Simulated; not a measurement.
The system is LuH2.

```
CELL_PARAMETERS angstrom
0.00000 2.51650 2.51650
2.51650 0.00000 2.51650
2.51650 2.51650 0.00000
ATOMIC_POSITIONS crystal
Lu 0.00000 0.00000 0.00000
H 0.75000 0.75000 0.75000
H 0.25000 0.25000 0.25000
```

Base run:

```yaml
Program: an electronic-structure code
Functional: LDA
Potentials_or_basis: built-in PAW
Cutoff: "420 eV (not typed: the program's choice for these potentials)"
k_mesh: 7 × 7 × 7
Occupations: fermi-dirac, width 0.05 eV
Spin: spin-orbit coupling, no magnetisation
```

Its results: band gap on the k mesh none (metal or under the smearing width); pressure -7.2 GPa.

Q: After a change of settings the same cell gave: band gap on the k mesh none (metal or under the smearing width); pressure -1.1 GPa. Which change was it?
A. functional from LDA to PBE
B. functional from LDA to PBEsol
C. k mesh from 7 × 7 × 7 to 9 × 9 × 9; spin from spin-orbit coupling, no magnetisation to no spin polarisation; potential files from those of the base run to others of the same set

A: A.

PBE binds less tightly than LDA, so the same cell stands under more pressure.

Caveats: the PAW data sets come from PBE, with cores solved anew for the run's functional, which leaves a small shift of forces and pressure (some runs).

Time and hardware: 4 timed runs behind this (inputs of 3 atoms) took 1.8 to 11 s of wall time each, on 2 threads of Intel Xeon Platinum 8488C (Sapphire Rapids). Among them: LDA band structure, 1.8 s; PBEsol band structure with spin-orbit coupling, 11 s. The times give a sense of scale, and aren't a controlled comparison. The hosts were shared, so the times are rough. The program was a development build.
